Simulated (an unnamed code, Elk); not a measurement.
Files that Elk wrote for Cd, in atomic units. Method: DFT, PBE, all-electron APW+lo, Dirac cores, scalar-relativistic bands in Elk 11.2.3 with local patches.

```
CELL_PARAMETERS angstrom
2.97887 0.00000 0.00000
-1.48944 2.57978 0.00000
0.00000 0.00000 5.61765
ATOMIC_POSITIONS crystal
Cd 0.33333 0.66667 0.25000
Cd 0.66667 0.33333 0.75000
```

The cell is COD entry 9008490, as deposited and not checked against the literature; nothing was relaxed.

Settings: a Γ-centred 13×13×6 k mesh, Fermi–Dirac smearing of 0.0816 eV, R·Kmax = 8 on the mean sphere radius, lmax = 10, no spin polarisation; the unnamed code's LAPW agrees with Elk's plain run of this crystal in finding no gap (where the two part, Elk's levels and gaps are left out).

LINENGY.OUT

```
Species : 1 (Cd), atom : 1
 APW functions :
  l = 0, energy derivative = 0 :   0.1500000000    
  l = 1, energy derivative = 0 :   0.1500000000    
  l = 2, energy derivative = 0 :   0.1500000000    
  l = 3, energy derivative = 0 :   0.1500000000    
  l = 4, energy derivative = 0 :   0.1500000000    
  l = 5, energy derivative = 0 :   0.1500000000    
  l = 6, energy derivative = 0 :   0.1500000000    
  l = 7, energy derivative = 0 :   0.1500000000    
  l = 8, energy derivative = 0 :   0.1500000000    
  l = 9, energy derivative = 0 :   0.1500000000    
  l = 10, energy derivative = 0 :   0.1500000000    
 local-orbital functions :
  l.o. = 1, l = 0, energy derivative = 0 :   0.1500000000    
  l.o. = 1, l = 0, energy derivative = 1 :   0.1500000000    
  l.o. = 2, l = 1, energy derivative = 0 :   0.1500000000    
  l.o. = 2, l = 1, energy derivative = 1 :   0.1500000000    
  l.o. = 3, l = 2, energy derivative = 0 :   0.1500000000    
  l.o. = 3, l = 2, energy derivative = 1 :   0.1500000000    
  l.o. = 4, l = 1, energy derivative = 0 :   0.1500000000    
  l.o. = 4, l = 1, energy derivative = 0 :   -2.123604775    
  l.o. = 5, l = 2, energy derivative = 0 :   0.1500000000    
  l.o. = 5, l = 2, energy derivative = 0 :  -0.8258967715E-01
Species : 1 (Cd), atom : 2
 APW functions :
  l = 0, energy derivative = 0 :   0.1500000000    
  l = 1, energy derivative = 0 :   0.1500000000    
  l = 2, energy derivative = 0 :   0.1500000000    
  l = 3, energy derivative = 0 :   0.1500000000    
  l = 4, energy derivative = 0 :   0.1500000000    
  l = 5, energy derivative = 0 :   0.1500000000    
  l = 6, energy derivative = 0 :   0.1500000000    
  l = 7, energy derivative = 0 :   0.1500000000    
  l = 8, energy derivative = 0 :   0.1500000000    
  l = 9, energy derivative = 0 :   0.1500000000    
  l = 10, energy derivative = 0 :   0.1500000000    
 local-orbital functions :
  l.o. = 1, l = 0, energy derivative = 0 :   0.1500000000    
  l.o. = 1, l = 0, energy derivative = 1 :   0.1500000000    
  l.o. = 2, l = 1, energy derivative = 0 :   0.1500000000    
  l.o. = 2, l = 1, energy derivative = 1 :   0.1500000000    
  l.o. = 3, l = 2, energy derivative = 0 :   0.1500000000    
  l.o. = 3, l = 2, energy derivative = 1 :   0.1500000000    
  l.o. = 4, l = 1, energy derivative = 0 :   0.1500000000    
  l.o. = 4, l = 1, energy derivative = 0 :   -2.123604775    
  l.o. = 5, l = 2, energy derivative = 0 :   0.1500000000    
  l.o. = 5, l = 2, energy derivative = 0 :  -0.8258967715E-01
```

EFG.OUT

```
(electric field gradient tensor is in Cartesian coordinates)
Species :    1 (Cd), atom :    1
 EFG tensor :
  0.3853867905     -0.1188042761E-12  0.1280627783E-15
 -0.1188042761E-12  0.3853867906     -0.8488204038E-17
  0.1280627783E-15 -0.8488204038E-17 -0.7707735812    
 trace :   0.7216449660E-14
 eigenvalues :
 -0.7707735812      0.3853867905      0.3853867906    
Species :    1 (Cd), atom :    2
 EFG tensor :
  0.3853867905      0.7320844843E-12  0.1118578196E-15
  0.7320844843E-12  0.3853867906     -0.2151953299E-16
  0.1118578196E-15 -0.2151953299E-16 -0.7707735812    
 trace :   0.4884981308E-14
 eigenvalues :
 -0.7707735812      0.3853867905      0.3853867906
```

EVALCORE.OUT

```
Species :    1 (Cd), atom :    1
 n =  1, l =  0, k =  1 :   -973.8935944    
 n =  2, l =  0, k =  1 :   -144.2680996    
 n =  2, l =  1, k =  1 :   -134.2800933    
 n =  2, l =  1, k =  2 :   -127.2068523    
 n =  3, l =  0, k =  1 :   -26.61999520    
 n =  3, l =  1, k =  1 :   -22.61804479    
 n =  3, l =  1, k =  2 :   -21.35473453    
 n =  3, l =  2, k =  2 :   -14.27523449    
 n =  3, l =  2, k =  3 :   -14.01851003    
 n =  4, l =  0, k =  1 :   -3.555396021    
Species :    1 (Cd), atom :    2
 n =  1, l =  0, k =  1 :   -973.8935944    
 n =  2, l =  0, k =  1 :   -144.2680996    
 n =  2, l =  1, k =  1 :   -134.2800933    
 n =  2, l =  1, k =  2 :   -127.2068523    
 n =  3, l =  0, k =  1 :   -26.61999520    
 n =  3, l =  1, k =  1 :   -22.61804479    
 n =  3, l =  1, k =  2 :   -21.35473453    
 n =  3, l =  2, k =  2 :   -14.27523449    
 n =  3, l =  2, k =  3 :   -14.01851003    
 n =  4, l =  0, k =  1 :   -3.555396021
```

(1) Convert the first atom's largest eigenvalue in EFG.OUT to Vzz in SI units.

(2) The reference level, the Fermi level, lies at 0.23355 Ha. How far below it, in eV, is the 2p1/2 level of the first atom?

Results:

(1) Elk prints second derivatives of an electron's potential energy, so Vzz = −(-0.7708) × 9.7174×10²¹ V/m² = 7.49×10²¹ V/m².

(2) 3660.3 eV.

Wall time of the runs with 2 atoms in the input: unnamed code, 33 s on one thread of Arm Neoverse V1. The hosts were shared, and the unnamed code was a development build.
